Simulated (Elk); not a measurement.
Al: equation of state with PBEsol

**Measured values to compare with.**

From “The interpretation of polycrystalline coherent inelastic neutron scattering from aluminium”, 2013, pmc:3831299, for a bulk crystal of Al: bulk modulus 76.9 GPa.

Crystal: Al.

```
CELL_PARAMETERS angstrom
0.00000 2.02481 2.02481
2.02481 0.00000 2.02481
2.02481 2.02481 0.00000
ATOMIC_POSITIONS crystal
Al 0.00000 0.00000 0.00000
```

```json
{
  "Program": "Elk 11.2.3 (patched build)",
  "Task": "equation of state",
  "Functional": "PBEsol",
  "Potentials or basis": "APW+lo converged",
  "rgkmax": "10",
  "k mesh": "11 × 11 × 11",
  "Occupations": "fermi-dirac, width 0.05 eV",
  "Spin": "no spin polarisation",
  "Local orbitals added to the species files": "[\"Al d\"]",
  "Muffin-tin radii": "Al 2.2 bohr",
  "gmaxvr": "20",
  "lmaxapw": "10",
  "lmaxo": "8",
  "nrmtscf": "1.5",
  "nxlo": "2",
  "lorbcnd": "yes",
  "nempty": "8",
  "epspot": "1e-06",
  "epsengy": "1e-05",
  "maxscl": "120",
  "tforce": "yes"
}
```

```yaml
Equilibrium_volume: 16.20 Å³/atom
Bulk_modulus: 83 GPa
Pressure_derivative_of_the_bulk_modulus: 4.4
```

Energy against volume, from the lowest point:
```csv
volume (Å³/atom),energy (meV/atom)
15.607,6.04
15.939,1.09
16.271,0.00
16.603,2.36
16.935,7.82
17.267,16.04
17.599,26.73
```

All runs of the series together: 54 s on 4 threads of Arm Neoverse V1, with other jobs on the host.

A measured bulk modulus of Al is 76.9 GPa (quoted in “The interpretation of polycrystalline coherent inelastic neutron scattering from aluminium”, 2013, pmc:3831299); the calculated 83 GPa misses it by +8.0 %. The fit is for a static lattice scaled at fixed shape and fixed fractional positions. The cell as given is a measured one (16.60 Å³/atom); PBEsol puts the equilibrium volume -2.4 % from it, thermal expansion not counted.
